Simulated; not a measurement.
input.yaml

```yaml
crystal:
  lattice:
    - [5.19026401, 0.0, 0.0]
    - [0.0, 5.19026401, 0.0]
    - [0.0, 0.0, 5.19026401]
  atoms:
    - { symbol: K, position: [0.0, 0.0, 0.5] }
    - { symbol: K, position: [0.0, 0.5, 0.0] }
    - { symbol: K, position: [0.5, 0.0, 0.0] }
    - { symbol: Br, position: [0.5, 0.5, 0.5] }
    - { symbol: O, position: [0.0, 0.0, 0.0] }
basis:
  ecutwfc: 420
kpoints:
  mp_grid: { grid: [4, 4, 4] }
hamiltonian:
  xc: pbe
scf:
  occupations: { method: gaussian, width: 0.1 }
output:
  forces: true
  stress: true
  eigenvalues: true
```

It can be run as
```bash
dft run input.yaml --threads 1 --pin off --backend cpu --events-out ev --progress --plain --runs-dir out  # memory cap (--max-ram) not shown
```

These are results of DFT PBE, scalar-relativistic, plane waves, PAW, not measurements.

Part of what the program printed, abridged:

```
Pseudopotentials: kind: paw
Pseudopotential: K, paw, valence charge 9, recommended cutoff 420 eV (normal)
Pseudopotential: Br, paw, valence charge 7, recommended cutoff 420 eV (normal)
Pseudopotential: O, paw, valence charge 6, recommended cutoff 420 eV (normal)
Functional definition: PBE
Crystal: 5 atoms, lattice volume = 139.820 Å³
Basis set: ecut = 420 eV, 2777 PW (Γ), exchange–correlation on 72×72×72 points (8 copies of the dense FFT grid, shifted against one another)
Bands: 25, of which v1, the nominal top of the filled ones, is band 20 counted from 1 (19 counted from 0)
Symmetry: 48 space group operations
Space group: Pm-3m (ITA 221), of the structure as read, at distance tolerance 5.2e-5 Å
k-points: 10 of 64
Initial density: superposition of atomic densities (neutral atoms: chi_scale 0, normalization atom), corrected by the library's trained network
Initial wavefunctions: pseudopotential atomic-orbital guess
Functional: x = pbe(κ = 0.804, μ = 0.21951497), c = pbe(β = 0.06672455)
SCF iter   1: F=—  HF=-7968.141730 eV  |F-HF|=—  |Δ(HF+E_count)|=         —  Δρ=5.40e-4  dr2=2.92e-4  ethr=1.77e-3  ⟨swp⟩=7.4  Hψ=1266  notcnv=0
SCF iter   2: F=—  HF=-7968.140499 eV  |F-HF|=—  |Δ(HF+E_count)|=   1.23e-3  Δρ=3.06e-4  dr2=9.74e-5  ethr=7.31e-7  ⟨swp⟩=2.9  Hψ=604  notcnv=0
SCF iter   3: F=—  HF=-7968.140251 eV  |F-HF|=—  |Δ(HF+E_count)|=   2.47e-4  Δρ=1.27e-4  dr2=3.30e-5  ethr=2.44e-7  ⟨swp⟩=2.0  Hψ=411  notcnv=0
SCF iter   4: F=—  HF=-7968.140304 eV  |F-HF|=—  |Δ(HF+E_count)|=   5.30e-5  Δρ=1.65e-4  dr2=3.39e-5  ethr=8.26e-8  ⟨swp⟩=2.0  Hψ=402  notcnv=0
SCF iter   5: F=—  HF=-7968.140299 eV  |F-HF|=—  |Δ(HF+E_count)|=   5.02e-6  Δρ=2.73e-5  dr2=1.12e-6  ethr=8.26e-8  ⟨swp⟩=2.0  Hψ=402  notcnv=0
SCF iter   6: F=-7968.140301 eV  HF=-7968.140301 eV  |F-HF|=9.26e-8  |Δ(HF+E_count)|=   1.42e-6  Δρ=4.38e-6  dr2=3.78e-8  ethr=2.50e-10  ⟨swp⟩=7.4  Hψ=1347  notcnv=0
SCF 1 converged in 6 iterations: F = -7968.140301 eV  dr2 = 3.78e-8
SCF converged after 6 iterations
Free energy (F): -7968.140301 eV
Harris-Foulkes:  -7968.140301 eV  (|F-HF|=9.26e-8)
Internal energy: -7968.140301 eV  (E = F + TS)
E sigma→0 (E₀):  -7968.140301 eV
Fermi energy:    5.261999 eV
--- Per-component energies (eV) ---
  E_band       = -320.743611
  E_kinetic    = 1073.311056
  E_local      = -2430.684909  (includes V_loc(G=0)·N_el)
  E_nonlocal   = 156.435210
  E_hartree    = 854.786993
  E_xc         = -746.581166
  E_vxc        = -696.015721  (∫ρ·V_xc dr)
  E_paw        = -4749.729584  (= ΣΔE_a)
  E_vpaw       = -133.368352  (= ΣTr[D̂ρ^β])
  E_aug_tail   = 0.002367  (compensation charges beyond the density's cutoff)
  E_ewald      = -2125.680269
  E_smearing   =  0.000000  (= −TS)
--- Forces (eV/Å), atoms counted from 1 ---
  atom   1  K      0.00000000     0.00000000     0.00000000
  atom   2  K      0.00000000     0.00000000     0.00000000
  atom   3  K      0.00000000     0.00000000     0.00000000
  atom   4  Br     0.00000000     0.00000000     0.00000000
  atom   5  O      0.00000000     0.00000000     0.00000000
--- Stress (GPa, compression-positive) ---
        1.028012       0.000000       0.000000
        0.000000       1.028012       0.000000
        0.000000       0.000000       1.028012
  P = ⅓ Tr σ = 1.0280 GPa (10.280 kbar)
--- Band table (eV; the first three rows and the last of 10) ---
  k-point 0: bands = ["-25.3680", "-25.2711", "-25.2711", "-10.7673", "-9.8818", "-9.1207", "-9.1207", "-9.1207", "-8.9203", "-8.9203", "-8.9203", "-8.5217", "-8.5217", "-8.5217", "1.1348", "1.1348", "1.1348", "4.7812", "4.7812", "4.7812", "5.7314", "7.4948", "7.4948", "9.0694", "9.0694"]
  k-point 1: bands = ["-25.3555", "-25.2830", "-25.2710", "-10.7852", "-10.1116", "-9.0851", "-9.0851", "-9.0183", "-8.9352", "-8.9352", "-8.9275", "-8.5430", "-8.5430", "-8.2876", "0.8843", "1.1044", "1.1044", "4.3287", "4.7211", "4.7211", "6.4483", "7.8878", "8.0064", "9.3445", "9.5487"]
  k-point 2: bands = ["-25.3355", "-25.3023", "-25.2708", "-10.8026", "-10.2765", "-9.0296", "-9.0296", "-8.9691", "-8.9691", "-8.9624", "-8.9347", "-8.5652", "-8.5652", "-8.0697", "0.6668", "1.0744", "1.0744", "3.9650", "4.6655", "4.6655", "7.2770", "8.4401", "8.5014", "9.9936", "10.3091"]
  k-point 9: bands = ["-25.3014", "-25.3014", "-25.3014", "-10.8360", "-10.7430", "-9.1824", "-9.1824", "-9.1824", "-8.7769", "-8.7769", "-8.7769", "-8.3884", "-8.3884", "-7.6530", "0.9570", "0.9570", "0.9570", "3.7592", "3.7592", "3.7592", "8.6226", "8.6226", "8.6226", "8.8550", "10.9067"]
```

The calculation finished and met its thresholds.

The k mesh is coarse.

A run of the PBE single point behind this (5 atoms in its input) took 2.2 s of wall time on one thread (processor not recorded). The program was a development build.
